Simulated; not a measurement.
Cu3N:

```
CELL_PARAMETERS angstrom
3.80700 0.00000 0.00000
0.00000 3.80700 0.00000
0.00000 0.00000 3.80700
ATOMIC_POSITIONS crystal
Cu 0.00000 0.00000 0.50000
Cu 0.00000 0.50000 0.00000
Cu 0.50000 0.00000 0.00000
N 0.00000 0.00000 0.00000
```

Program: an electronic-structure code. Alike in all runs: task band structure; potentials or basis built-in PAW; no spin polarisation; cell as given; k mesh 4 × 4 × 4; smearing fermi-dirac 0.05 eV.

Question: Order these runs on this cell by their pressure, lowest first.
A. level HF; cutoff (eV) 420
B. level r2SCANh; cutoff (eV) 500
C. level PBEsol0; cutoff (eV) 420
D. level HSE06; cutoff (eV) 420

Answer: C (-2.8 GPa), B (-1.0 GPa), D (1.6 GPa), A (14.3 GPa).

Caveats: the PAW data sets come from PBE, with cores solved anew for the run's functional, which leaves a small shift of forces and pressure; the thresholds are loose for stress.

Runs at the PBE level aren't shown here.

Timing: 4 timed runs behind this (inputs of 4 atoms) took 6.7 to 10 min of wall time each, on 2 threads of Intel Xeon at 2.5 GHz (Skylake/Cascade Lake). The hosts were shared, and the program was a development build.
